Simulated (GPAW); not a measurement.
**NdAl in GPAW: convergence with k mesh**

Input of the first run (k mesh 2 × 2 × 2); the others differ in this setting and in those tied to it:

run.py

```python
from ase.dft.bandgap import bandgap
from ase.io import read, write
from ase.units import GPa
from gpaw import GPAW, PW

atoms = read('POSCAR')
atoms.set_initial_magnetic_moments([3.0, 0.0])

calc = GPAW(mode=PW(800),
            xc='LDA',
            kpts={'size': (2, 2, 2), 'gamma': True},
            occupations={'name': 'fermi-dirac', 'width': 0.05},
            nbands=21,
            convergence={'density': 1e-05, 'energy': 1e-05},
            maxiter=100,
            txt='gpaw.txt')
atoms.calc = calc
energy = atoms.get_potential_energy()
forces = atoms.get_forces()
stress = atoms.get_stress()
calc.write('gs.gpw')
write('result.traj', atoms)
print(f'Energy: {energy:.6f} eV')
print('Forces (eV/A):')
print(forces.round(4))
print('Stress (GPa):', (stress / GPa).round(3))
print('Moments:', calc.get_magnetic_moments().round(3))
print('Fermi level:', round(calc.get_fermi_level(), 4), 'eV')
print(f'Gap: {bandgap(calc)[0]:.4f} eV, direct: {bandgap(calc, direct=True)[0]:.4f} eV')
```

The input POSCAR:

```
NdAl
1.0
    3.7300000000      0.0000000000      0.0000000000
    0.0000000000      3.7300000000      0.0000000000
    0.0000000000      0.0000000000      3.7300000000
Nd Al
1 1
Direct
    0.5000000000      0.5000000000      0.5000000000
    0.0000000000      0.0000000000      0.0000000000
```

Potentials or basis: the program's PAW data sets (release 1.2.1) made for this functional, pw.

Command:

```sh
$ OMP_NUM_THREADS=1 python run.py
```

Hardware: 1 thread of Arm Neoverse V1, on a shared host.

```csv
k mesh,"energy less the tightest run, at zero smearing (meV/atom)",pressure (GPa),largest site moment (μB),SCF cycles,CPU time (s),peak memory (GiB)
2 × 2 × 2,-50.16,-2.55,3.21,21,20,0.18
3 × 3 × 3,-56.85,-4.24,3.22,21,20,0.18
4 × 4 × 4,7.79,-4.40,3.23,21,37,0.2
5 × 5 × 5,0.57,-4.56,3.20,20,35,0.2
6 × 6 × 6,1.46,-4.70,3.19,21,64,0.22
7 × 7 × 7,0.17,-4.59,3.20,20,62,0.22
8 × 8 × 8,-0.34,-4.41,3.21,21,110,0.26
10 × 10 × 10,0.00,-4.52,3.20,22,190,0.31
```

Against the tightest run, the energy stays within 1 meV/atom from 7 × 7 × 7 on; the largest site moment stays within 0.02 μB from 5 × 5 × 5 on. Not settled before the last step: the pressure (to 0.1 GPa). Meshes of other sizes hit other points, so gaps and Fermi surfaces needn't settle smoothly. The tightest run that finished is the yardstick and may itself not be fully converged.

Caveat, for the tightest run too: one-centre terms of the f shell are cut off; the magnetic or orbital state may not be the lowest; spin-orbit coupling is left out, which moves the levels of the heavy elements; without U or exact exchange the f levels are misplaced, which can close gaps and shift moments and volumes. The state reached can hang on the start; a lower one may exist.
